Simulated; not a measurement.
LaMgNi₄

Computed with an electronic-structure code (plane waves, PAW, 420 eV cutoff): PBE, scalar-relativistic, collinear spin, 8×8×8 k-mesh, Gaussian smearing of 0.05 eV; PAW files: the program's generated set soft_2.

```
La Mg Ni
1.0
     0.00000    3.57296    3.57296
     3.57296    0.00000    3.57296
     3.57296    3.57296    0.00000
La Mg Ni
1 1 4
Direct
  0.00000 0.00000 0.00000
  0.75000 0.75000 0.75000
  0.37673 0.86980 0.37673
  0.37673 0.37673 0.37673
  0.37673 0.37673 0.86980
  0.86980 0.37673 0.37673
```

The chain of runs began from a structure of the Materials Project database, expanded in volume; all values here are this work's own. Such entries can be computed or ordered models and not known phases.

Magnetic state: ferromagnetic, site spin moments Ni 0.12 μB.

The geometry was relaxed with PBE and stays fixed; the gap of the first row includes a band path, the others are on their meshes. A negative pressure means that the level wants a smaller cell.

| level | k-mesh | gap (eV) | P (GPa) | largest spin moment (μB) | f electrons (Löwdin) | rough cost (core-min) |
| --- | --- | --- | --- | --- | --- | --- |
| PBE | 8×8×8 | metal | 0.0 | 0.12 | 0.28 | – |

Problem. And under r²SCAN (8×8×8, 500 eV): gap, the largest spin moment, pressure?

Solution. Gap zero (metallic), pressure -3.1 GPa, largest spin moment 0.24 μB; cost about 5 core-minutes.

Problem. What do the gap, the largest spin moment and the pressure become under PBEsol (8×8×8)?

Solution. Gap zero (metallic), pressure -5.6 GPa, largest spin moment 0.12 μB.

Problem. And under LDA (8×8×8): gap, the largest spin moment, pressure?

Solution. Gap zero (metallic), pressure -9.7 GPa, largest spin moment 0.09 μB.

Problem. What do the gap, the largest spin moment and the pressure become under PBE with spin–orbit coupling, moments started along [001] (8×8×8)?

Solution. Gap zero (metallic), pressure 0.0 GPa, largest spin moment 0.11 μB; cost roughly 23 core-minutes.

**Reading the ladder.**

To first order a pressure P at this geometry moves the equilibrium volume by ΔV/V ≈ P/B0, with B0 = 109 GPa from PBE's equation of state: r²SCAN −3.08/109.1 = −2.8 %, about 14.8 Å³/atom; PBEsol −5.56/109.1 = −5.1 %, about 14.4 Å³/atom; LDA −9.67/109.1 = −8.9 %, about 13.9 Å³/atom (from 15.20). These are estimates, not relaxations, and those over 6 % overshoot where the cell shrinks, since it stiffens.

The pressures rise from LDA over PBEsol to PBE. The gradient terms favour an uneven density and so weaken the binding; PBEsol's are smaller than PBE's, and LDA has none.

Site moments are integrated over atomic spheres, and over Gaussian weights of 0.5 Å with spin–orbit coupling, which catches less, so rows with and without it don't compare exactly; the coupling itself also lowers spin moments.

The run wasn't fully tested for a lower electronic state. So small a moment in a metal hangs on mesh and smearing, and semilocal functionals can overstate it, so the real crystal may have none.

Levels after the first row that show no cost went on from its state.

Pressures are a third of the stress tensor's trace; costs are rough, on shared cores (Arm Neoverse N1).
